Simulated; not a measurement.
# MoS2 (P6_3/mmc): settings compared, part 2 of 2

The steps go on from the part before.

### 3 Band structure, LDA

File input.yaml:

```yaml
crystal:
  lattice:
    - [3.169, 0.0, 0.0]
    - [-1.5845, 2.7444345046, 0.0]
    - [0.0, 0.0, 12.324]
  atoms:
    - { symbol: Mo, position: [0.6666666667, 0.3333333333, 0.75] }
    - { symbol: Mo, position: [0.3333333333, 0.6666666667, 0.25] }
    - { symbol: S, position: [0.6666666667, 0.3333333333, 0.377] }
    - { symbol: S, position: [0.3333333333, 0.6666666667, 0.877] }
    - { symbol: S, position: [0.6666666667, 0.3333333333, 0.123] }
    - { symbol: S, position: [0.3333333333, 0.6666666667, 0.623] }
hamiltonian:
  xc: lda
  pseudopotentials: { kind: paw }
kpoints:
  mp_grid: { grid: [10, 10, 3] }
  band_path:
    path:
      - [[0.0, 0.0, 0.0], [0.5, 0.0, 0.0], [0.3333333333, 0.3333333333, 0.0], [0.0, 0.0, 0.0], [0.0, 0.0, 0.5], [0.5, 0.0, 0.5], [0.3333333333, 0.3333333333, 0.5], [0.0, 0.0, 0.5]]
      - [[0.5, 0.0, 0.5], [0.5, 0.0, 0.0]]
      - [[0.3333333333, 0.3333333333, 0.0], [0.3333333333, 0.3333333333, 0.5]]
    npoints: 14
scf:
  occupations: { method: fermi_dirac, width: 0.05 }
  n_extra_bands: 15
output:
  forces: true
  stress: true
  eigenvalues: true
  fatbands: true
```

Potentials or basis: built-in PAW.

Run with:

```
> dft run input.yaml --threads 2 --pin off --max-ram 5632MiB --backend cpu --events-out ev --progress --plain --runs-dir out
```

Output:

```text
Warning: RAYON_NUM_THREADS=2 ignored (pool sized by the plan → 2); use --threads N
scf.n_extra_bands = 15 over 26 filled bands (N_el = 52.0): the run solves 41 bands
Engine: dft, aarch64-unknown-linux-gnu
Pseudopotentials: kind: paw
Pseudopotential: Mo, paw, valence charge 14, recommended cutoff 420 eV (normal), Mo.paw
Pseudopotential: S, paw, valence charge 6, recommended cutoff 420 eV (normal), S.paw
Functional definition: SPW92
  exchange = slater_x
  correlation = pw_c
Crystal: 6 atoms, lattice volume = 107.183 Å³
Basis set: ecut = 420 eV, 2081 PW (Γ)
Bands: 41, of which v1, the nominal top of the filled ones, is band 26 counted from 1 (25 counted from 0)
Symmetry: 24 space group operations
Space group: P63/mmc (ITA 194), of the structure as read, at distance tolerance 4.8e-5 Å
k-points: 28 of 300
Non-local potential: Mo, projectors of the file, l = 0: 3, l = 1: 2, l = 2: 2, l = 3: 1
Non-local potential: S, projectors of the file, l = 0: 2, l = 1: 2, l = 2: 2
PAW form: soft (Blöchl's): semilocal exchange-correlation on the pseudo side does not see the compensation charge
PAW frozen core: Mo, regenerated for the run's functional, and the local potential with it (the file was generated under x = pbe(κ = 0.804, μ = 0.2195149727645171), c = pbe(β = 0.06672455060314922))
PAW frozen core: S, regenerated for the run's functional, and the local potential with it (the file was generated under x = pbe(κ = 0.804, μ = 0.2195149727645171), c = pbe(β = 0.06672455060314922))
PAW one-centre angular grid: Mo, 590 points (default); XC on 64 Gauss nodes
PAW one-centre angular grid: S, 110 points (default); XC on 64 Gauss nodes
Initial density: superposition of atomic densities (neutral atoms: chi_scale 0, normalization atom), corrected by the library's trained network
Initial wavefunctions: pseudopotential atomic-orbital guess
Functional: x = slater, c = lda
SCF iter   1: F=—  HF=-13169.702319 eV  |F-HF|=—  |Δ(HF+E_count)|=         —  Δρ=7.53e-3  dr2=3.00e-2  ethr=1.77e-3  ⟨swp⟩=6.3  Hψ=5244  notcnv=0  defer=34
preconditioner: auto → Resta (q_TF=auto, 2.418 Å⁻¹)  ε∞=5.1  [insulator: Δε(μ)=0.846 eV  Ē_g=10.674 eV  σ=0.050 eV  W_gap=1.00  n_scr=26 (ndim 8)  ℏωp=21.5 eV  f_vac=0.016  D(μ)=0.00/eV (n_scr^D=0)  ε∞_Penn≈5.1]
SCF iter   2: F=—  HF=-13169.703026 eV  |F-HF|=—  |Δ(HF+E_count)|=   7.07e-4  Δρ=4.15e-3  dr2=7.39e-3  ethr=5.76e-5  ⟨swp⟩=1.8  Hψ=1657  notcnv=0  defer=91
SCF iter   3: F=—  HF=-13169.703360 eV  |F-HF|=—  |Δ(HF+E_count)|=   3.35e-4  Δρ=2.02e-3  dr2=2.64e-3  ethr=1.42e-5  ⟨swp⟩=1.9  Hψ=1174  notcnv=0  defer=91
SCF iter   4: F=—  HF=-13169.703311 eV  |F-HF|=—  |Δ(HF+E_count)|=   4.96e-5  Δρ=2.17e-4  dr2=1.62e-4  ethr=5.07e-6  ⟨swp⟩=2.4  Hψ=1276  notcnv=0  defer=91
SCF iter   5: F=—  HF=-13169.703301 eV  |F-HF|=—  |Δ(HF+E_count)|=   9.95e-6  Δρ=8.22e-5  dr2=1.36e-5  ethr=3.11e-7  ⟨swp⟩=2.0  Hψ=1340  notcnv=0  defer=91
SCF iter   6: F=—  HF=-13169.703303 eV  |F-HF|=—  |Δ(HF+E_count)|=   2.52e-6  Δρ=3.65e-5  dr2=3.58e-6  ethr=2.61e-8  ⟨swp⟩=2.1  Hψ=1430  notcnv=0  defer=91
SCF iter   7: F=-13169.703303 eV  HF=-13169.703303 eV  |F-HF|=1.53e-8  |Δ(HF+E_count)|=   4.70e-7  Δρ=3.83e-6  dr2=3.68e-8  ethr=1.92e-10  ⟨swp⟩=9.5  Hψ=5661  notcnv=0
SCF 1 converged in 7 iterations: F = -13169.703303 eV  dr2 = 3.68e-8
NSCF: frozen V_eff on 129 k-points
SCF converged after 7 iterations
Free energy (F): -13169.703303 eV
Harris-Foulkes:  -13169.703303 eV  (|F-HF|=1.53e-8)
Internal energy: -13169.703298 eV  (E = F + TS)
E sigma→0 (E₀):  -13169.703301 eV
Entropy (-TS):   -0.000005 eV (-0.001 meV/atom)
Fermi energy:    11.044673 eV
--- Per-component energies (eV) ---
  E_band       = -322.812809
  E_kinetic    = 1312.697303
  E_local      = -3939.038612  (includes V_loc(G=0)·N_el)
  E_nonlocal   = 412.297867
  E_hartree    = 1508.577767
  E_xc         = -751.284666
  E_vxc        = -810.098335  (∫ρ·V_xc dr)
  E_paw        = -8453.294989  (= ΣΔE_a)
  E_vpaw       = -315.837019  (= ΣTr[D̂ρ^β])
  E_aug_tail   = 0.000055  (compensation charges beyond the density's cutoff)
  E_ewald      = -3261.216446
  E_core_change = 1.558423  (= ΣΔE_core)
  E_smearing   = -0.000005  (= −TS)
  E_closure    = 0.000000  (closes the sum)
  Σ components = -13169.703303   (vs F -13169.703303, Δ=0.00e0)
--- Forces (eV/Å), atoms counted from 1 ---
  atom   1  Mo     0.00000000     0.00000000     0.00000000
  atom   2  Mo    -0.00000000    -0.00000000     0.00000000
  atom   3  S      0.00000000    -0.00000000    -0.48114509
  atom   4  S      0.00000000     0.00000000    -0.48114509
  atom   5  S      0.00000000    -0.00000000     0.48114509
  atom   6  S      0.00000000     0.00000000     0.48114509
  max |Σ_I F_I| component: 5.55e-17 eV/Å
--- Stress (GPa, compression-positive) ---
       -5.826352       0.000000       0.000000
        0.000000      -5.826352      -0.000000
        0.000000      -0.000000      -5.379049
  P = ⅓ Tr σ = -5.6773 GPa (-56.773 kbar)
--- Band table (eV; the first three rows and the last of 28) ---
  k-point 0: bands = ["-50.7152", "-50.7152", "-24.9292", "-24.9291", "-24.6945", "-24.6945", "-24.6945", "-24.6945", "-4.2505", "-3.9740", "-3.0273", "-2.5700", "3.7647", "4.8334", "7.1149", "7.3808", "7.3808", "7.3937", "7.3937", "8.4818", "8.4818", "8.5284", "8.5284", "9.4653", "9.5075", "10.6696", "12.7469", "12.7469", "12.7745", "12.7745", "12.9244", "12.9244", "13.0999", "13.0999", "16.0644", "16.2185", "18.5970", "19.0689", "19.1391", "20.4643", "20.4643"]
  k-point 1: bands = ["-50.7152", "-50.7152", "-24.9292", "-24.9291", "-24.6946", "-24.6946", "-24.6945", "-24.6945", "-4.1954", "-4.0615", "-2.8968", "-2.6725", "3.9765", "4.4874", "7.3840", "7.3840", "7.3904", "7.3904", "7.6076", "8.4934", "8.4934", "8.5167", "8.5167", "8.5591", "10.1732", "10.5538", "12.7485", "12.7485", "12.7598", "12.7598", "12.9758", "12.9758", "13.0610", "13.0610", "16.1092", "16.1858", "18.7216", "18.9907", "19.3413", "20.0460", "20.5603"]
  k-point 2: bands = ["-50.7114", "-50.7114", "-24.9217", "-24.9216", "-24.7331", "-24.7331", "-24.7033", "-24.7033", "-4.0986", "-3.8245", "-2.9546", "-2.5168", "3.9374", "5.0005", "6.8361", "7.0482", "7.0744", "7.5336", "7.5546", "7.9627", "8.2455", "8.2990", "8.6258", "9.4816", "9.6682", "10.3731", "12.5727", "12.6112", "12.6483", "12.7431", "12.8007", "12.9491", "12.9744", "13.0523", "16.7524", "16.8943", "19.0737", "19.1877", "19.7794", "20.1567", "20.5386"]
  k-point 27: bands = ["-50.6707", "-50.6707", "-25.0065", "-25.0064", "-24.9201", "-24.9201", "-24.8413", "-24.8413", "-1.9605", "-1.9382", "-1.8729", "-1.8511", "4.5469", "4.6262", "5.0277", "5.1072", "6.0717", "6.1218", "6.3235", "6.4091", "7.0237", "7.1910", "7.8629", "8.0595", "9.7866", "9.8693", "11.8013", "11.8388", "12.6792", "13.1230", "13.3837", "13.4318", "14.6450", "14.8384", "16.8689", "17.3273", "17.8885", "18.1857", "19.2867", "19.4215", "20.9524"]
```

bands.tsv:

```text
# k_distance	band_0	band_1	band_2	band_3	band_4	band_5	band_6	band_7	band_8	band_9	band_10	band_11	band_12	band_13	band_14	band_15	band_16	band_17	band_18	band_19	band_20	band_21	band_22	band_23	band_24	band_25	band_26	band_27	band_28	band_29	band_30	band_31	band_32	band_33	band_34	band_35	band_36	band_37	band_38	band_39	band_40
[... 149 lines left out ...]
7.019584	-61.714675	-61.714675	-36.034707	-36.034707	-35.990119	-35.990119	-35.884535	-35.884535	-12.941444	-12.941444	-12.890676	-12.890676	-6.535080	-6.535080	-5.747124	-5.747124	-5.175968	-5.175968	-4.795314	-4.795314	-3.802748	-3.802748	-3.230265	-3.230265	-1.105203	-1.105203	0.642350	0.642350	1.845115	1.845115	2.464495	2.464495	3.723447	3.723447	6.157923	6.157923	6.773912	6.773912	8.265602	8.265602	10.421000
```

Run time: 16 s. Hardware: 2 threads of Arm Neoverse V2, shared host; peak memory 0.5 GiB.

What came out:

```yaml
Free_energy: -13169.7033 eV
Pressure: -5.7 GPa
Largest_force: 0.481 eV/Å
Band_gap_on_the_k_mesh: 0.85 eV, indirect (least direct gap 1.86 eV)
Band_gap_along_the_path: 0.81 eV, indirect (least direct gap 1.65 eV)
```

Forces on the atoms (eV/Å):
```
Mo   0.000  0.000  0.000
Mo   0.000  0.000  0.000
S    0.000  0.000 -0.481
S    0.000  0.000 -0.481
S    0.000  0.000  0.481
S    0.000  0.000  0.481
```

Stress tensor (GPa, compression positive):
```
-5.83  0.00  0.00
 0.00 -5.83  0.00
 0.00  0.00 -5.38
```

Levels at the corners of the path, in eV from the valence-band top:
| point | band 23 | band 24 | band 25 | band 26 | band 27 | band 28 | band 29 | band 30 |
| --- | --- | --- | --- | --- | --- | --- | --- | --- |
| Γ | -2.14 | -1.20 | -1.16 | 0.00 | 2.08 | 2.08 | 2.10 | 2.10 |
| M | -1.72 | -1.52 | -1.42 | -1.30 | 1.57 | 1.61 | 1.95 | 2.23 |
| K | -2.67 | -2.67 | -0.81 | -0.63 | 1.02 | 1.02 | 1.74 | 2.79 |
| Γ | -2.14 | -1.20 | -1.16 | 0.00 | 2.08 | 2.08 | 2.10 | 2.10 |
| A | -2.16 | -2.16 | -0.27 | -0.27 | 2.08 | 2.08 | 2.08 | 2.08 |
| L | -1.62 | -1.62 | -1.35 | -1.35 | 1.59 | 1.59 | 2.10 | 2.10 |
| H | -2.86 | -2.86 | -0.73 | -0.73 | 1.02 | 1.02 | 2.22 | 2.22 |
| A | -2.16 | -2.16 | -0.27 | -0.27 | 2.08 | 2.08 | 2.08 | 2.08 |
| L | -1.62 | -1.62 | -1.35 | -1.35 | 1.59 | 1.59 | 2.10 | 2.10 |
| M | -1.72 | -1.52 | -1.42 | -1.30 | 1.57 | 1.61 | 1.95 | 2.23 |
| K | -2.67 | -2.67 | -0.81 | -0.63 | 1.02 | 1.02 | 1.74 | 2.79 |
| H | -2.86 | -2.86 | -0.73 | -0.73 | 1.02 | 1.02 | 2.22 | 2.22 |

Caveat: the PAW data sets come from PBE, with cores solved anew for the run's functional, which leaves a small shift of forces and pressure.

### 4 Against experiment

Step 2. Against the measured gap of MoS2, 1.3 eV (indirect; 300 K; “Multiwavelength excitation Raman Scattering Analysis of bulk and 2 dimensional MoS2: Vibrational properties of atomically thin MoS2 layers”, 2015, arxiv:1506.03228), the calculated 0.84 eV is off by -0.46 eV. The value is that of PBEsol, without temperature or zero-point motion. Semilocal functionals fall short of measured gaps as a rule.

Step 3. Against the measured gap of MoS2, 1.3 eV (indirect; 300 K; “Multiwavelength excitation Raman Scattering Analysis of bulk and 2 dimensional MoS2: Vibrational properties of atomically thin MoS2 layers”, 2015, arxiv:1506.03228), the calculated 0.81 eV is off by -0.49 eV. Spin-orbit coupling on Mo is left out. The value is that of LDA, without temperature or zero-point motion. Semilocal functionals fall short of measured gaps as a rule.
